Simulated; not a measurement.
## Point defect: Cu interstitial in GaSe

Level of theory: DFT PBEsol, scalar-relativistic, plane waves, PAW. Run with 420 eV cutoff, 2×2×2 k-mesh, Gaussian smearing of 0.01 eV, collinear spin.

Host crystal, relaxed:

```yaml
crystal:
  lattice:
    - [1.87345, 1.08164, 8.16846]
    - [-1.87345, 1.08164, 8.16846]
    - [0.00000, -2.16328, 8.16846]
  atoms:
    - { symbol: Ga, position: [0.95020, 0.95020, 0.95020] }
    - { symbol: Ga, position: [0.04945, 0.04945, 0.04945] }
    - { symbol: Se, position: [0.23572, 0.23572, 0.23572] }
    - { symbol: Se, position: [0.43062, 0.43062, 0.43062] }
```

Supercell of 48 atoms, rows in host cell vectors: -3 3 0; -2 1 2; 0 3 -2. Atoms relax at the host's cell, keeping the symmetry that the supercell leaves at the site. The cell is small, so energies carry finite-size errors of tenths of an eV. The host's Kohn–Sham gap is 1.03 eV. Atoms are taken from and returned to the elements' standard states. Charged cells are corrected for image charges with the computed static dielectric tensor (mean 9.7) and aligned with the host's potential at far atoms (alignment terms reach 0.17 eV). No band-filling term is added, and the Fermi level counts from the host's valence band top.

Starting moments were lost in some runs.

Defect: Cu interstitial set at (0.833, 0.833, 0.833) of the host cell. Before relaxation its nearest neighbours are 6 Se at 2.75 Å, 1 Ga at 2.86 Å.

| charge | E_f at the valence band top (eV) | over the neutral state (eV) | moment (μB) | largest move (Å) | atoms near the site |
| --- | --- | --- | --- | --- | --- |
| +1 | 1.09 | -0.71 | 0.00 | 0.15 | 1 Se at 2.66 Å, 2 Se at 2.69 Å, 2 Se at 2.71 Å, 1 Se at 2.72 Å, 1 Ga at 2.97 Å |
| 0 | 1.80 | 0.00 | 0.00 | 0.11 | 4 Se at 2.67 Å, 1 Se at 2.68 Å, 1 Se at 2.71 Å, 1 Ga at 2.94 Å |

Among the charges computed the stable one is +1 at the valence band top, changing to 0 at 0.71 eV. In charge 0 the cell has partly filled bands: a level of the defect may be part filled, the carrier may sit in the host's bands, or levels may cross between the k points, so transitions that involve it are doubtful. Other sites of the defect weren't tried.

Timing: 6 of the runs behind this took 1.9 s to 13 min of wall time each (median 1.8 min), on 1 to 4 threads of Intel Xeon at 2.5 GHz (Skylake/Cascade Lake) or virtual AMD Turin (Zen 5), where recorded. Of these: PBEsol single point (48 atoms), 3.6 min on 4 threads; PBEsol relaxation (2 runs, 49 atoms), 12 to 13 min each on 4 threads. Launch command of the longest: `dft run input.yaml --threads 4 --pin off --max-ram 10240MiB --backend cpu --events-out ev --progress --plain --runs-dir out`. The times give a sense of scale, and aren't a controlled comparison. Some machines were shared, and the program was a development build.
